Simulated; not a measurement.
## Compressing ZrO$_{2}$: a fit and a missing row

ZrO$_{2}$, I4_1/amd, a = 4.013 Å, c = 10.696 Å. This isn't the usual stable structure of the compound. The program: r2SCAN, PAW, 500 eV, Γ-centred 8×8×8 mesh on 6 atoms, Gaussian smearing 0.02 eV; no spin polarisation. Shape and atoms are relaxed at each volume; pressure is positive in compression.

```tsv
V (Å³/atom)	P (GPa)
12.634	?
13.065	20.29
13.495	12.68
13.926	5.94
14.357	0.02
14.788	-5.12
15.218	-9.57
15.793	-14.53
```

Task: Take V0 = 14.357 Å³/atom, count pressures from its P0 = 0.02 GPa, fit the third-order Birch–Murnaghan form to the other rows, and predict the missing pressure.

Result: With the Eulerian strain f = ½[(V0/V)^(2/3) − 1] and y = (P − P0)/[3f(1 + 2f)^(5/2)], the form is the line y = B0 + 1.5 B0 (B0′ − 4) f. Rows (f, y): 0.03244, 178.0; 0.02107, 180.6; 0.01026, 182.8; -0.00976, 184.4; -0.01904, 185.0; -0.03079, 184.6. Means f = 0.0006967, y = 182.57; Σ(Δf)² = 0.003004, ΣΔfΔy = -0.3140; the slope is their ratio. y = 182.6 − 104.5 f GPa, so B0 = 182.6 GPa and B0′ = 4 + 2 × (-104.5)/(3 × 182.6) = 3.62. At V = 12.634, f = 0.04448, y = 177.95 and P = 29.40 GPa. The run gave 28.68 GPa, so the fit is 0.72 GPa too high, 1.7 % of the span of the series, against an rms of 0.07 GPa on the fitted rows. The row lies outside the fitted range. The points of y bend away from a line: a fourth-order term fitted to them gives P = 28.83 GPa at this row's volume (the line 29.40, the run 28.68).

Wall time of the runs with 6 atoms in the input, where recorded: r2SCAN cell relaxation, 74 s; r2SCAN fixed-volume relaxation (7 runs), 84 s to 2.2 min each. They ran on one thread of Arm Neoverse V1. Launch command: `dft run input.yaml --threads 1 --pin off --max-ram 2560MiB --backend cpu --events-out ev --progress --plain --runs-dir out`. Each time covers all that its run computed. The hosts were shared, and the program was a development build.
